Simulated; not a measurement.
Crystal: HfS2.

```
Hf S
1.0
     3.63966    0.00000    0.00000
    -1.81983    3.15204    0.00000
     0.00000    0.00000    6.05556
Hf S
1 2
Cartesian
  0.0000 0.0000 0.0000
  0.0000 2.1014 1.4294
  1.8198 1.0507 4.6262
```

The cell is a database's computed one.

Base run:

| Property | Result |
| --- | --- |
| Program | unnamed code |
| Functional | PBEsol |
| Potentials or basis | all-electron LAPW, scalar-relativistic |
| Cutoff | 234 eV (chosen from the basis error) |
| Basis error allowed | 0.002 eV/atom |
| k mesh | 8 × 8 × 5 |
| Occupations | fermi-dirac, width 0.05 eV |
| Spin | no spin polarisation |

Its results: band gap on the k mesh 1.11 eV, indirect (least direct gap 1.84 eV); pressure -1.4 GPa; largest force 0.011 eV/Å.

Q: The run is repeated on the same cell with these changes: hubbard terms from none to Hf d U = 2 eV. What comes out?

A: Band gap on the k mesh 1.39 eV, indirect (least direct gap 2.11 eV); pressure 0.5 GPa; largest force 0.116 eV/Å.

The U term pushes filled and empty states of the shell apart.

Caveats: spin-orbit coupling is left out, which moves the levels of the heavy elements; an odd mesh through Γ misses points on the zone boundary, where band edges often lie; this functional lacks dispersion, which binds the layers, so the pressure and a relaxed spacing across them are unreliable; U is the effective U less J, on atomic orbitals that reach past the spheres (some runs).

Time and hardware: of two timed runs behind this (inputs of 3 atoms), the shorter took 24 s of wall time and the longer 27 s, on 2 threads of Intel Xeon at 2.5 GHz (Skylake/Cascade Lake). Launch command: `dft run input.yaml --threads 2 --pin off --max-ram 8192MiB --backend cpu --events-out ev --progress --plain --runs-dir out`. The hosts were shared, and the program was a development build.
